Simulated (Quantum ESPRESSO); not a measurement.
# AlGaN2 (P3m1) in Quantum ESPRESSO: further runs, part 2 of 2

Quantum ESPRESSO 7.5.

## (10) Band structure, LDA

pw.in reads:

```
&CONTROL
  calculation = 'scf'
  prefix = 'pwscf'
  outdir = './tmp'
  pseudo_dir = './pseudo'
  tprnfor = .true.
  tstress = .true.
  disk_io = 'low'
/
&SYSTEM
  ibrav = 0
  celldm(1) = 8
  nat = 4
  ntyp = 3
  ecutwfc = 56
  ecutrho = 448
  nbnd = 24
  occupations = 'smearing'
  smearing = 'fd'
  degauss = 0.00367493
/
&ELECTRONS
  conv_thr = 8d-10
  electron_maxstep = 120
  mixing_beta = 0.5
/
ATOMIC_SPECIES
Ga    69.7230 ga_lda_v1.4.uspp.F.UPF
Al    26.9815 al_lda_v1.uspp.F.UPF
N     14.0070 n_lda_v1.2.uspp.F.UPF
CELL_PARAMETERS alat
  0.7429653477360   0.0000000000000   0.0000000000000
 -0.3714826738562   0.6434268652537   0.0000000000000
  0.0000000000000   0.0000000000000   1.2039666545028
ATOMIC_POSITIONS crystal
Ga     0.6666666667    0.3333333333    0.4971742100
Al     0.0000000000    0.0000000000    0.9992637700
N      0.0000000000    0.0000000000    0.6281583900
N      0.6666666667    0.3333333333    0.1118036400
K_POINTS automatic
10 10 5 0 0 0
```

bands.in reads:

```
&CONTROL
  calculation = 'bands'
  prefix = 'pwscf'
  outdir = './tmp'
  pseudo_dir = './pseudo'
  disk_io = 'low'
  verbosity = 'high'
/
&SYSTEM
  ibrav = 0
  celldm(1) = 8
  nat = 4
  ntyp = 3
  ecutwfc = 56
  ecutrho = 448
  nbnd = 24
  occupations = 'smearing'
  smearing = 'fd'
  degauss = 0.00367493
/
&ELECTRONS
  conv_thr = 1d-08
  electron_maxstep = 120
  mixing_beta = 0.5
  diago_full_acc = .true.
  startingwfc = 'random'
/
ATOMIC_SPECIES
Ga    69.7230 ga_lda_v1.4.uspp.F.UPF
Al    26.9815 al_lda_v1.uspp.F.UPF
N     14.0070 n_lda_v1.2.uspp.F.UPF
CELL_PARAMETERS alat
  0.7429653477360   0.0000000000000   0.0000000000000
 -0.3714826738562   0.6434268652537   0.0000000000000
  0.0000000000000   0.0000000000000   1.2039666545028
ATOMIC_POSITIONS crystal
Ga     0.6666666667    0.3333333333    0.4971742100
Al     0.0000000000    0.0000000000    0.9992637700
N      0.0000000000    0.0000000000    0.6281583900
N      0.6666666667    0.3333333333    0.1118036400
K_POINTS crystal
60
 0.0000000000  0.0000000000  0.0000000000 1
 0.0714285714  0.0000000000  0.0000000000 1
 0.1428571429  0.0000000000  0.0000000000 1
 0.2142857143  0.0000000000  0.0000000000 1
 0.2857142857  0.0000000000  0.0000000000 1
 0.3571428571  0.0000000000  0.0000000000 1
 0.4285714286  0.0000000000  0.0000000000 1
 0.5000000000  0.0000000000  0.0000000000 1
 0.4583333333  0.0833333333  0.0000000000 1
 0.4166666667  0.1666666667  0.0000000000 1
 0.3750000000  0.2500000000  0.0000000000 1
 0.3333333333  0.3333333333  0.0000000000 1
 0.2962962963  0.2962962963  0.0000000000 1
 0.2592592593  0.2592592593  0.0000000000 1
 0.2222222222  0.2222222222  0.0000000000 1
 0.1851851852  0.1851851852  0.0000000000 1
 0.1481481481  0.1481481481  0.0000000000 1
 0.1111111111  0.1111111111  0.0000000000 1
 0.0740740741  0.0740740741  0.0000000000 1
 0.0370370370  0.0370370370  0.0000000000 1
 0.0000000000  0.0000000000  0.0000000000 1
 0.0000000000  0.0000000000  0.1250000000 1
 0.0000000000  0.0000000000  0.2500000000 1
 0.0000000000  0.0000000000  0.3750000000 1
 0.0000000000  0.0000000000  0.5000000000 1
 0.0625000000  0.0000000000  0.5000000000 1
 0.1250000000  0.0000000000  0.5000000000 1
 0.1875000000  0.0000000000  0.5000000000 1
 0.2500000000  0.0000000000  0.5000000000 1
 0.3125000000  0.0000000000  0.5000000000 1
 0.3750000000  0.0000000000  0.5000000000 1
 0.4375000000  0.0000000000  0.5000000000 1
 0.5000000000  0.0000000000  0.5000000000 1
 0.4666666667  0.0666666667  0.5000000000 1
 0.4333333333  0.1333333333  0.5000000000 1
 0.4000000000  0.2000000000  0.5000000000 1
 0.3666666667  0.2666666667  0.5000000000 1
 0.3333333333  0.3333333333  0.5000000000 1
 0.3030303030  0.3030303030  0.5000000000 1
 0.2727272727  0.2727272727  0.5000000000 1
 0.2424242424  0.2424242424  0.5000000000 1
 0.2121212121  0.2121212121  0.5000000000 1
 0.1818181818  0.1818181818  0.5000000000 1
 0.1515151515  0.1515151515  0.5000000000 1
 0.1212121212  0.1212121212  0.5000000000 1
 0.0909090909  0.0909090909  0.5000000000 1
 0.0606060606  0.0606060606  0.5000000000 1
 0.0303030303  0.0303030303  0.5000000000 1
 0.0000000000  0.0000000000  0.5000000000 1
 0.5000000000  0.0000000000  0.5000000000 1
 0.5000000000  0.0000000000  0.4000000000 1
 0.5000000000  0.0000000000  0.3000000000 1
 0.5000000000  0.0000000000  0.2000000000 1
 0.5000000000  0.0000000000  0.1000000000 1
 0.5000000000  0.0000000000  0.0000000000 1
 0.3333333333  0.3333333333  0.0000000000 1
 0.3333333333  0.3333333333  0.1250000000 1
 0.3333333333  0.3333333333  0.2500000000 1
 0.3333333333  0.3333333333  0.3750000000 1
 0.3333333333  0.3333333333  0.5000000000 1
```

Potentials or basis: GBRV 1.5 LDA.

Command:

```bash
$ OMP_NUM_THREADS=1 mpirun -n 2 pw.x -nk 2 -in pw.in > pw.out
$ OMP_NUM_THREADS=1 mpirun -n 2 pw.x -nk 2 -in bands.in > bands.out
```

pw.out:

```text
This program is part of the open-source Quantum ESPRESSO suite
     for quantum simulation of materials; please cite
[... 13 lines left out ...]
     --------------------
     sticks:   dense  smooth     PW     G-vecs:    dense   smooth      PW
     Sum        1075     547    163                47063    16659    2731

     Using Slab Decomposition

     bravais-lattice index     =            0
     lattice parameter (alat)  =       8.0000  a.u.
     unit-cell volume          =     294.6810 (a.u.)^3
     number of atoms/cell      =            4
     number of atomic types    =            3
     number of electrons       =        32.00
     number of Kohn-Sham states=           24
     kinetic-energy cutoff     =      56.0000  Ry
     charge density cutoff     =     448.0000  Ry
     scf convergence threshold =      8.0E-10
     mixing beta               =       0.5000
     number of iterations used =            8  plain     mixing
     Exchange-correlation= SLA  PZ   NOGX NOGC
                           (   1   1   0   0   0   0   0)

     celldm(1)=   8.000000  celldm(2)=   0.000000  celldm(3)=   0.000000
     celldm(4)=   0.000000  celldm(5)=   0.000000  celldm(6)=   0.000000

     crystal axes: (cart. coord. in units of alat)
               a(1) = (   0.742965   0.000000   0.000000 )
               a(2) = (  -0.371483   0.643427   0.000000 )
               a(3) = (   0.000000   0.000000   1.203967 )

     reciprocal axes: (cart. coord. in units 2 pi/alat)
               b(1) = (  1.345958  0.777089 -0.000000 )
               b(2) = (  0.000000  1.554178  0.000000 )
               b(3) = (  0.000000 -0.000000  0.830588 )

     PseudoPot. # 1 for Ga read from file:
     ga_lda_v1.4.uspp.F.UPF
     Pseudo is Ultrasoft + core correction, Zval = 19.0
     Generated by new atomic code, or converted to UPF format
     Using radial grid of  871 points,  6 beta functions with:
                l(1) =   0
                l(2) =   0
                l(3) =   1
                l(4) =   1
                l(5) =   2
                l(6) =   2
     Q(r) pseudized with  8 coefficients,  rinner =    1.250   1.250   1.250
                                                       1.250   1.250

     PseudoPot. # 2 for Al read from file:
     al_lda_v1.uspp.F.UPF
     Pseudo is Ultrasoft + core correction, Zval =  3.0
     Generated by new atomic code, or converted to UPF format
     Using radial grid of  893 points,  3 beta functions with:
                l(1) =   0
                l(2) =   1
                l(3) =   2
     Q(r) pseudized with  8 coefficients,  rinner =    0.900   0.900   0.900
                                                       0.900   0.900

     PseudoPot. # 3 for N  read from file:
     n_lda_v1.2.uspp.F.UPF
     Pseudo is Ultrasoft + core correction, Zval =  5.0
     Generated by new atomic code, or converted to UPF format
     Using radial grid of  729 points,  4 beta functions with:
                l(1) =   0
                l(2) =   0
                l(3) =   1
                l(4) =   1
     Q(r) pseudized with  8 coefficients,  rinner =    0.900   0.900   0.900

     atomic species   valence    mass     pseudopotential
     Ga               19.00    69.72300     Ga( 1.00)
     Al                3.00    26.98150     Al( 1.00)
     N                 5.00    14.00700     N ( 1.00)

      6 Sym. Ops. (no inversion) found

   Cartesian axes

     site n.     atom                  positions (alat units)
         1        Ga     tau(   1) = (   0.3714827   0.2144756   0.5985812  )
         2        Al     tau(   2) = (   0.0000000   0.0000000   1.2030803  )
         3        N      tau(   3) = (   0.0000000   0.0000000   0.7562818  )
         4        N      tau(   4) = (   0.3714827   0.2144756   0.1346079  )

     number of k points=    58  Fermi-Dirac smearing, width (Ry)=  0.0037
                       cart. coord. in units 2pi/alat
        k(    1) = (   0.0000000   0.0000000   0.0000000), wk =   0.0040000
        k(    2) = (   0.0000000   0.0000000   0.1661176), wk =   0.0080000
        k(    3) = (   0.0000000   0.0000000   0.3322351), wk =   0.0080000
        k(    4) = (   0.0000000   0.1554178   0.0000000), wk =   0.0240000
        k(    5) = (   0.0000000   0.1554178   0.1661176), wk =   0.0240000
        k(    6) = (   0.0000000   0.1554178   0.3322351), wk =   0.0240000
[... 50 lines left out ...]
        k(   57) = (  -0.2691916  -0.6216713   0.1661176), wk =   0.0480000
        k(   58) = (  -0.2691916  -0.6216713   0.3322351), wk =   0.0480000

     Dense  grid:    47063 G-vectors     FFT dimensions: (  45,  45,  72)

     Smooth grid:    16659 G-vectors     FFT dimensions: (  30,  30,  45)

     Initial potential from superposition of free atoms

     starting charge      30.9978, renormalised to      32.0000
     Starting wfcs are   24 randomized atomic wfcs

     Self-consistent Calculation

     iteration #  1     ecut=    56.00 Ry     beta= 0.50
     Davidson diagonalization with overlap
     ethr =  1.00E-02,  avg # of iterations =  4.5

     total energy              =    -460.77344973 Ry
     estimated scf accuracy    <       3.46719357 Ry

     iteration #  2     ecut=    56.00 Ry     beta= 0.50
     Davidson diagonalization with overlap
     ethr =  1.00E-02,  avg # of iterations =  2.0

     total energy              =    -462.08503643 Ry
     estimated scf accuracy    <       0.98872605 Ry

     iteration #  3     ecut=    56.00 Ry     beta= 0.50
     Davidson diagonalization with overlap
     ethr =  3.09E-03,  avg # of iterations =  2.0

     total energy              =    -462.23496700 Ry
     estimated scf accuracy    <       0.03584890 Ry

     iteration #  4     ecut=    56.00 Ry     beta= 0.50
     Davidson diagonalization with overlap
     ethr =  1.12E-04,  avg # of iterations =  2.6

     total energy              =    -462.23653522 Ry
     estimated scf accuracy    <       0.00604538 Ry

     iteration #  5     ecut=    56.00 Ry     beta= 0.50
     Davidson diagonalization with overlap
     ethr =  1.89E-05,  avg # of iterations =  2.7
[... 22 lines left out ...]
     total energy              =    -462.23787295 Ry
     estimated scf accuracy    <       0.00000058 Ry

     iteration #  9     ecut=    56.00 Ry     beta= 0.50
     Davidson diagonalization with overlap
     ethr =  1.82E-09,  avg # of iterations =  2.0

     total energy              =    -462.23787306 Ry
     estimated scf accuracy    <          1.0E-08 Ry

     iteration # 10     ecut=    56.00 Ry     beta= 0.50
     Davidson diagonalization with overlap
     ethr =  3.11E-11,  avg # of iterations =  3.3

     total energy              =    -462.23787306 Ry
     estimated scf accuracy    <          2.7E-09 Ry

     iteration # 11     ecut=    56.00 Ry     beta= 0.50
     Davidson diagonalization with overlap
     ethr =  8.36E-12,  avg # of iterations =  2.2

     End of self-consistent calculation

          k = 0.0000 0.0000 0.0000 (  2093 PWs)   bands (ev):

   -83.2591 -83.2591 -83.2591  -6.7305  -5.4651  -4.3976  -4.3976  -4.1207
    -4.1207  -3.2324   2.1339   7.7181   7.7181   8.7049   8.8210   8.8210
    11.7099  14.2548  18.3820  19.1575  19.1575  20.4657  20.8731  20.8731

          k = 0.0000 0.0000 0.1661 (  2081 PWs)   bands (ev):

   -83.2591 -83.2591 -83.2591  -6.6047  -5.5127  -4.3977  -4.3977  -4.1212
    -4.1212  -3.5316   2.7512   7.7791   7.7791   7.8164   8.7550   8.7550
    12.4288  14.3470  18.1290  19.1353  19.1353  19.5653  20.5446  20.5446

          k = 0.0000 0.0000 0.3322 (  2081 PWs)   bands (ev):

   -83.2591 -83.2591 -83.2591  -6.3132  -5.6696  -4.3978  -4.3978  -4.1219
    -4.1219  -3.9673   4.1345   6.2186   7.9010   7.9010   8.6249   8.6249
    13.4659  14.4390  17.6761  18.4580  19.1970  19.1970  19.9847  19.9847

          k = 0.0000 0.1554 0.0000 (  2079 PWs)   bands (ev):

   -83.2592 -83.2591 -83.2591  -6.6178  -5.4324  -4.3792  -4.3781  -4.1363
    -4.1215  -3.1631   2.2838   7.1051   7.5610   8.0645   8.6609   8.7321
    12.3590  14.7741  17.9736  18.5878  19.4492  20.1657  20.7754  21.0271

          k = 0.0000 0.1554 0.1661 (  2078 PWs)   bands (ev):

   -83.2592 -83.2591 -83.2591  -6.4984  -5.4685  -4.3783  -4.3772  -4.1392
    -4.1219  -3.4573   2.8726   7.1782   7.4690   7.6450   8.4991   8.6332
    12.8996  14.8478  17.5757  18.6720  19.3667  19.3936  20.3894  20.9083
[... 297 lines left out ...]
   -83.2604 -83.2595 -83.2590  -5.6997  -4.9472  -4.2819  -4.2514  -4.0840
    -3.4836  -2.5967   2.5751   3.8716   5.4056   6.1505   7.1019   7.4750
    13.8446  14.8174  16.5057  17.4462  18.9982  19.7505  20.9146  22.5904

          k =-0.1346-0.6994 0.3322 (  2089 PWs)   bands (ev):

   -83.2604 -83.2595 -83.2590  -5.6867  -4.8644  -4.2858  -4.2532  -4.0841
    -3.5096  -2.6748   2.3775   3.3238   6.1065   6.7020   6.9882   7.5877
    13.6253  14.4054  16.6208  17.9876  18.2338  19.6142  21.1324  21.9779

          k =-0.2692-0.6217 0.1661 (  2087 PWs)   bands (ev):

   -83.2602 -83.2597 -83.2590  -5.6940  -4.9516  -4.2894  -4.2248  -4.1278
    -3.5324  -2.5496   3.0334   4.0395   5.1615   5.7641   6.6493   7.4239
    14.4263  15.7732  16.4036  17.2736  18.8269  19.6333  20.6933  22.7448

          k =-0.2692-0.6217 0.3322 (  2096 PWs)   bands (ev):

   -83.2602 -83.2597 -83.2590  -5.6803  -4.8675  -4.2930  -4.2272  -4.1269
    -3.5345  -2.6798   2.7983   3.6890   5.4170   6.0131   6.9655   7.6674
    14.4557  15.1168  16.6902  17.5578  18.1380  19.5122  20.9911  22.0819

     the Fermi energy is    10.1131 ev

!    total energy              =    -462.23787306 Ry
     estimated scf accuracy    <          1.8E-11 Ry
     smearing contrib. (-TS)   =      -0.00000000 Ry
     internal energy E=F+TS    =    -462.23787306 Ry

     The total energy is F=E-TS. E is the sum of the following terms:
     one-electron contribution =    -413.38710251 Ry
     hartree contribution      =     223.32636420 Ry
     xc contribution           =     -62.99379650 Ry
     ewald contribution        =    -209.18333826 Ry

     convergence has been achieved in  11 iterations

     Forces acting on atoms (cartesian axes, Ry/au):

     atom    1 type  1   force =     0.00000000    0.00000000    0.00041385
     atom    2 type  2   force =     0.00000000    0.00000000    0.00083381
     atom    3 type  3   force =     0.00000000    0.00000000   -0.00658135
     atom    4 type  3   force =     0.00000000   -0.00000000    0.00533369

     Total force =     0.008522     Total SCF correction =     0.000019

     Computing stress (Cartesian axis) and pressure

          total   stress  (Ry/bohr**3)                   (kbar)     P=      -42.36
  -0.00029429   0.00000000   0.00000000          -43.29        0.00        0.00
   0.00000000  -0.00029429   0.00000000            0.00      -43.29        0.00
   0.00000000   0.00000000  -0.00027530            0.00        0.00      -40.50

=------------------------------------------------------------------------------=
   JOB DONE.
=------------------------------------------------------------------------------=
```

Hardware: 2 MPI ranks of Intel Xeon 6975P-C (Granite Rapids), shared host.

Results:

| Property | Result |
| --- | --- |
| Free energy | -6289.0667 eV |
| Pressure | -4.2 GPa |
| Largest force | 0.169 eV/Å |
| Band gap on the k mesh | 2.89 eV, direct |
| Band gap along the path | 2.89 eV, direct |

Forces on the atoms (eV/Å):
```
Ga   0.000  0.000  0.011
Al   0.000  0.000  0.021
N    0.000  0.000 -0.169
N    0.000  0.000  0.137
```

Levels at the corners of the path, in eV from the valence-band top:
```csv
point,band 13,band 14,band 15,band 16,band 17,band 18,band 19,band 20
Γ,-1.10,-0.12,0.00,0.00,2.89,5.43,9.56,10.34
M,-3.91,-2.49,-2.13,-0.87,5.09,5.76,6.67,9.60
K,-4.10,-2.94,-2.70,-2.64,4.86,8.10,8.20,8.65
Γ,-1.10,-0.12,0.00,0.00,2.89,5.43,9.56,10.34
A,-0.89,-0.89,-0.22,-0.22,4.86,5.60,8.77,9.46
L,-1.96,-1.85,-1.66,-1.45,4.42,4.98,7.61,8.86
H,-4.23,-4.01,-1.32,-1.12,6.44,6.85,7.13,7.53
A,-0.89,-0.89,-0.22,-0.22,4.86,5.60,8.77,9.46
L,-1.96,-1.85,-1.66,-1.45,4.42,4.98,7.61,8.86
M,-3.91,-2.49,-2.13,-0.87,5.09,5.76,6.67,9.60
K,-4.10,-2.94,-2.70,-2.64,4.86,8.10,8.20,8.65
H,-4.23,-4.01,-1.32,-1.12,6.44,6.85,7.13,7.53
```
